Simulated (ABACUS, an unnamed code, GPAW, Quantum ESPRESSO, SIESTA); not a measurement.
## NbRu: programs and potentials compared

```xyz
2
Lattice="2.3289 -1.6371 0.0000 2.3289 1.6371 0.0000 -0.0145 0.0000 4.2371" Properties=species:S:1:pos:R:3 pbc="T T T"
Ru    2.3217    0.0000    2.1185
Nb    0.0000    0.0000    0.0000
```

The cell comes from a database or a generator and needn't be the stable form of this composition.

Alike in all runs: task single point; functional PBEsol; k mesh 10 × 10 × 6; occupations fermi-dirac, width 0.05 eV; no spin polarisation; no spin-orbit coupling. Pressure is positive in compression and, in plane waves, holds the error of the finite cutoff.

| program and potentials | plane-wave cutoff (eV) | notes | band gap (eV) | pressure (GPa) |
| --- | --- | --- | --- | --- |
| GPAW, PAW data sets generated for this functional | 600 | - | no gap | -10.81 |
| ABACUS, PseudoDojo NC SR 0.4.1 PBEsol standard, plane waves | 1143 | - | no gap | -10.02 |
| unnamed code, all-electron LAPW, scalar-relativistic | - | - | no gap | -10.23 |
| Quantum ESPRESSO, GBRV 1.5 PBEsol | 612 | - | no gap | -10.71 |
| SIESTA, files PseudoDojo sr-pbesol-0.4.1-standard, DZP (energy shift 0.003 Ry; two zetas on semicore shells) | - | atomic basis | no gap | -7.77 |

None finds a gap. The pressure spans -10.81 (GPAW, PAW data sets generated for this functional) to -7.77 GPa (SIESTA, files PseudoDojo sr-pbesol-0.4.1-standard, DZP (energy shift 0.003 Ry; two zetas on semicore shells)), with all-electron results at -10.23. The cell lies far from this level's equilibrium. The pressure on the cell as given of SIESTA, files PseudoDojo sr-pbesol-0.4.1-standard, DZP (energy shift 0.003 Ry; two zetas on semicore shells) lies far from the others; the cause wasn't traced. Rows in atomic bases carry the error of their basis and grid, which can be large.

Differences between rows come from potentials, basis sets and numerical settings, since the functional is the same but for its coding. Runs on potential files found faulty are left out.

Wall-clock times with 2 atoms in the input: PBEsol single point in the unnamed code, 43 s on one thread, on AMD EPYC 7R43 (Zen 3) or Arm Neoverse V2. The hosts were shared with other jobs. The unnamed code was a development build. The version of Quantum ESPRESSO was 7.5.
